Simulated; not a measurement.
GeSe:

```
Se Ge
1.0
     0.00000    2.80845    2.80845
     2.80845    0.00000    2.80845
     2.80845    2.80845    0.00000
Se Ge
1 1
Direct
  0.50000 0.50000 0.50000
  0.00000 0.00000 0.00000
```

Measurements of this composition are mostly on another form, of space group No. 62.

Base run:

```yaml
Program: an electronic-structure code
Functional: RPBE
Potentials_or_basis: all-electron LAPW, scalar-relativistic
Cutoff: 212 eV (chosen from the basis error)
Basis_error_allowed: 0.001 eV/atom
k_mesh: 8 × 8 × 8
Occupations: gaussian, width 0.02 eV
Spin: no spin polarisation
```

Its results: band gap on the k mesh 0.12 eV, direct; pressure 3.2 GPa.

Q: The run is repeated on the same cell with these changes: functional from RPBE to PBE; occupations from gaussian, width 0.02 eV to gaussian, width 0.1 eV. What comes out?

A: Band gap on the k mesh 0.14 eV, direct; pressure 1.5 GPa.

A k mesh can miss the band edges.

Wall time of the runs with 2 atoms in the input: RPBE single point, 5.3 s; PBE single point, 5.6 s. They ran on one thread of Arm Neoverse V2. Each time covers all that its run computed. The hosts were shared, and the program was a development build.
